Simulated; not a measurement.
Level of theory: DFT PBE, scalar-relativistic, plane waves, PAW. All cells share a 420 eV cutoff and Γ-centred k meshes spaced at most about 0.3 Å⁻¹ (about 0.25 or finer for metals, 2π included). No spin polarisation.

Temperature and zero-point effects are left out.

Question: Order these relaxed structures of Sn4P3 by energy, lowest first, with the energy over the lowest of them.
A.

```
CELL_PARAMETERS angstrom
3.73031 -3.79855 0.00000
3.73031 3.79855 0.00000
0.00000 0.00000 6.97241
ATOMIC_POSITIONS crystal
Sn 0.28412 0.71588 0.74373
Sn 0.71588 0.28412 0.74373
Sn 0.28412 0.71588 0.25627
Sn 0.71588 0.28412 0.25627
P 0.31642 0.31642 0.00000
P 0.68358 0.68358 0.00000
P 0.00000 0.00000 0.00000
```

B.

```
CELL_PARAMETERS angstrom
2.00549 1.15787 12.01121
-2.00549 1.15787 12.01121
0.00000 -2.31574 12.01121
ATOMIC_POSITIONS crystal
Sn 0.71015 0.71015 0.71015
Sn 0.28985 0.28985 0.28985
Sn 0.86698 0.86698 0.86698
Sn 0.13302 0.13302 0.13302
P 0.00000 0.00000 0.00000
P 0.57142 0.57142 0.57142
P 0.42857 0.42857 0.42857
```

C.

```
CELL_PARAMETERS angstrom
4.23749 0.00000 0.00000
0.00000 4.23749 0.00000
0.00000 0.00000 9.68327
ATOMIC_POSITIONS crystal
Sn 0.50000 0.00000 0.78207
Sn 0.00000 0.50000 0.78207
Sn 0.50000 0.00000 0.21793
Sn 0.00000 0.50000 0.21793
P 0.50000 0.00000 0.50000
P 0.00000 0.50000 0.50000
P 0.00000 0.00000 0.00000
```

D.

```
CELL_PARAMETERS angstrom
3.58410 2.06928 6.48163
-3.58410 2.06928 6.48163
0.00000 -4.13856 6.48163
ATOMIC_POSITIONS crystal
Sn 0.70793 0.20403 0.70793
Sn 0.20403 0.70793 0.70793
Sn 0.70793 0.70793 0.20403
Sn 0.65302 0.65302 0.65302
P 0.78395 0.78395 0.78395
P 0.95736 0.95736 0.95736
P 0.45646 0.45646 0.45646
```

Answer: B (0 meV/atom), A (271 meV/atom), C (442 meV/atom), D (657 meV/atom). Forms: B R-3m; A Cmmm; C P4/mmm; D R3m. Counting P atoms around Sn (those within 1.25 times the shortest such distance or 1.15 times the sum of covalent radii; a plus sign parts nearer from farther groups; a slash parts the counts of unlike sites): B has Sn 3/6; A has Sn 3; C has Sn 1+2; D has Sn 1/3. A holds P–P units of three or more atoms (shortest 2.36 Å) (bonds between like non-metal atoms; other contacts aren't counted). Origin: A, C and D, invented; B, reached from a Materials Project cell.

In R-3m, Cmmm, P4/mmm, R3m an odd number of electrons in the primitive cell allows no gap without spin; a larger cell or a magnetic state could open one. Cells relaxed within their symmetry can be saddle points. Some candidate types were left out of the draw beforehand, so a known form may be missing.
